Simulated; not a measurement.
Computed properties of MgBr₂ (P-3m1)

All numbers come from an electronic-structure code. No magnetic order and no zero-point or thermal motion.

Structure: MgBr₂ (started from an entry of an open crystallographic database), at its r2SCAN+rVV10 minimum. Space group P-3m1 (No. 164), trigonal; a = 3.827 Å, c = 6.270 Å in the conventional setting, 26.51 Å³ an atom. Mg is surrounded by 6 Br at 2.67 Å; Br is surrounded by 3 Mg at 2.67 Å.

```yaml
crystal:
  lattice:
    - [3.82723, 0.00000, 0.00000]
    - [-1.91361, 3.31448, 0.00000]
    - [0.00000, 0.00000, 6.27047]
  atoms:
    - { symbol: Mg, position: [0.00000, 0.00000, 0.00000] }
    - { symbol: Br, position: [0.33333, 0.66667, 0.23920] }
    - { symbol: Br, position: [0.66667, 0.33333, 0.76080] }
```

Relaxed lattice by functional, symmetry kept:
```
  functional   k mesh  a (Å)  c (Å)  volume (Å³/atom)
  PBE-D3(BJ)  12×12×4  3.820  6.277             26.44
r2SCAN+rVV10  12×12×4  3.827  6.270             26.51
      PBE-D4  12×12×4  3.831  6.313             26.75
```

Band edges at fixed r2SCAN+rVV10 geometry:
```
                                    level   k mesh  gap (eV)    kind     edges  least direct gap (eV)
                                      LDA  12×12×4      4.01  direct         Γ                   4.01
                                      PBE  12×12×4      4.36  direct         Γ                   4.36
                                  PBE+SOC  12×12×4      4.23  direct         Γ                   4.23
                                   r2SCAN  12×12×4      5.20  direct         Γ                   5.20
                                    HSE06    6×6×4      5.59  direct         Γ                   5.59
                                 DDH-PBE0    6×6×4      6.62  direct         Γ                   6.62
                                     PBE0    6×6×4      6.29  direct         Γ                   6.29
                                  r2SCAN0    6×6×4      6.78  direct         Γ                   6.78
                             Hartree-Fock    6×6×4     12.54  direct         Γ                  12.54
G0W0@PBE (237 empty bands, 120 eV, 6×6×2)    6×6×2      6.52       –  Γ (mesh)                      –
G0W0@PBE (589 empty bands, 220 eV, 6×6×2)    6×6×2      6.64       –  Γ (mesh)                      –
```
PBE: smearing of 0.02 eV; the others have fixed occupations.
Wave cutoffs: 420 eV, 500 eV (r2SCAN, r2SCAN0). Set aside, since their points miss a band edge that the other levels read or their mesh is too coarse: HSE06+SOC.
The G0W0 gap is PBE's gap over the path plus the quasiparticle shift read on the mesh. No extrapolation in bands, cutoff or mesh was made for G0W0.

HSE06 gives a direct gap of 5.59 eV at Γ. Spin-orbit coupling changes the PBE gap by -0.13 eV, to 4.23 eV.

r2SCAN covers 69 % of the step from PBE to HSE06, while HSE06 needs about 11 times r2SCAN's cost (on a coarser mesh). Spin-orbit coupling moves the least or the direct gap by up to 0.13 eV, so it has to be included where a tenth of an eV counts. All these functionals give a gap of the same kind, direct.

r2SCAN (ground state on 6×6×4): The electronic dielectric tensor ε∞ is 3.31 along x and y, 3.02 along z. Born charges, averaged over directions: Mg +2.07, Br -1.04 e. PBE (ground state on 6×6×4): The clamped-ion dielectric constant comes out as 3.55 along x and y, 3.18 along z. Born charges, averaged over directions: Mg +2.07, Br -1.04 e.

Only the levels marked +SOC include spin-orbit coupling.

The meshes of the hybrids are coarse, so their gaps aren't converged to the digits shown.

Cost: 16 timed runs behind this (inputs of 3 atoms) took 1.4 s to 4.7 min of wall time each (median 23 s), on 2 threads (processor not recorded). Among them: LDA single point, 1.4 s; r2SCAN single point, 2.8 s; PBE-D4 relaxation, 5.3 s; r2SCAN+rVV10 relaxation, 16 s; PBE0 single point, 31 s; r2SCAN0 single point, 49 s. Launch command: `dft run input.yaml --threads 2 --pin off --max-ram 2211MiB --backend cpu --events-out ev --progress --plain --runs-dir out`. This isn't a like-for-like benchmark. The program was a development build.
